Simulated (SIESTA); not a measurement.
Crystal: PbO (Litharge).

```xyz
4
Lattice="3.9900 0.0000 0.0000 0.0000 3.9900 0.0000 0.0000 0.0000 5.0100" Properties=species:S:1:pos:R:3 pbc="T T T"
Pb    1.9950    0.0000    3.8076
Pb    0.0000    1.9950    1.2024
O     1.9950    1.9950    0.0000
O     0.0000    0.0000    0.0000
```

Base run:

- Program: SIESTA 5.4.2
- Functional: PBEsol
- Potentials or basis: PseudoDojo 0.4 standard (PBEsol files)
- Basis: DZP (energy shift 0.003 Ry; two zetas on semicore shells)
- Grid cutoff: 800 Ry
- Energy shift: 0.003 Ry
- k mesh: 7 × 7 × 6
- Occupations: fermi-dirac, width 0.05 eV
- Spin: no spin polarisation

Its results: band gap on the k mesh 1.32 eV, indirect (least direct gap 2.21 eV); pressure 1.9 GPa; largest force 0.139 eV/Å.

Question: The run is repeated on the same cell with these changes: functional from PBEsol to LDA; potentials or basis from PseudoDojo 0.4 standard (PBEsol files) to PseudoDojo 0.4 standard (LDA files). What comes out?

Answer: Band gap on the k mesh 1.35 eV, indirect (least direct gap 2.20 eV); pressure -1.0 GPa; largest force 0.169 eV/Å.

Caveats: spin-orbit coupling is left out, which as a rule narrows the gap of such compounds by several tenths of an eV; the basis of atomic orbitals isn't converged, which shifts pressures, moduli and gaps; an odd mesh through Γ misses points on the zone boundary, where band edges often lie (some runs); the mesh misses the band edges, which the band path finds closer together (some runs).

Wall times with 4 atoms in the input: PBEsol single point, 2.2 min on one thread of Intel Xeon Platinum 8488C (Sapphire Rapids); LDA band structure, 4.1 min on one thread of Intel Xeon at 2.5 GHz (Skylake/Cascade Lake). Launch command of the longer: `siesta < PbO.fdf > PbO.out 2>&1`. The times give a sense of scale, and aren't a controlled comparison. The hosts were shared with other jobs.
